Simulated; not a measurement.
All numbers below come from DFT PBE, scalar-relativistic, plane waves, PAW. Settings: cutoff 420 eV, Γ-centred meshes spaced at most about 0.3 Å⁻¹, and about 0.25 Å⁻¹ or finer for metals (2π included), Gaussian smearing. No spin polarisation.

These are static total energies at zero pressure.

Question: Order these relaxed structures of Tl2Te by energy, lowest first, with the energy over the lowest of them.
A.

```xyz
6
Lattice="4.5750 0.0000 0.0000 -2.2875 3.9620 0.0000 0.0000 0.0000 13.7816" Properties=species:S:1:pos:R:3 pbc="T T T"
Tl    0.0000    2.6414    8.4328
Tl    2.2875    1.3207    1.5420
Tl    0.0000    2.6414   12.2396
Tl    2.2875    1.3207    5.3488
Te    0.0000    2.6414    3.4454
Te    2.2875    1.3207   10.3362
```

B.

```xyz
3
Lattice="5.8725 0.0000 0.0000 -2.9363 5.0858 0.0000 0.0000 0.0000 3.2892" Properties=species:S:1:pos:R:3 pbc="T T T"
Tl    0.0000    0.0000    1.6446
Tl    0.0000    3.3905    0.0000
Te    2.9363    1.6953    1.6446
```

Answer: A (0 meV/atom), B (154 meV/atom). Forms: A anti-2H molybdenite type, P6_3/mmc; B P-6m2. Counting Te atoms around Tl (those within 1.25 times the shortest such distance or 1.15 times the sum of covalent radii; the shortest distance is added where it is long for a bond; a slash parts the counts of unlike sites): A has Tl 3; B has Tl 3 from 3.4 Å/6 from 3.8 Å. Both come from invented guesses. The lowest form computed isn't among them: it has space group C2/c (No. 15), 36.2 Å³/atom, is reached from a Materials Project cell and lies 29 meV/atom below the best shown.

No dispersion correction is applied, so the spacing and binding between layers, chains or molecules are poorly described (P6_3/mmc), and this can change margins and order among such cells. Spin–orbit coupling, which can matter for Te and Tl, is left out. Cells relaxed within their symmetry can be saddle points. Some types were kept out of the candidates beforehand, so the set may lack a known form.
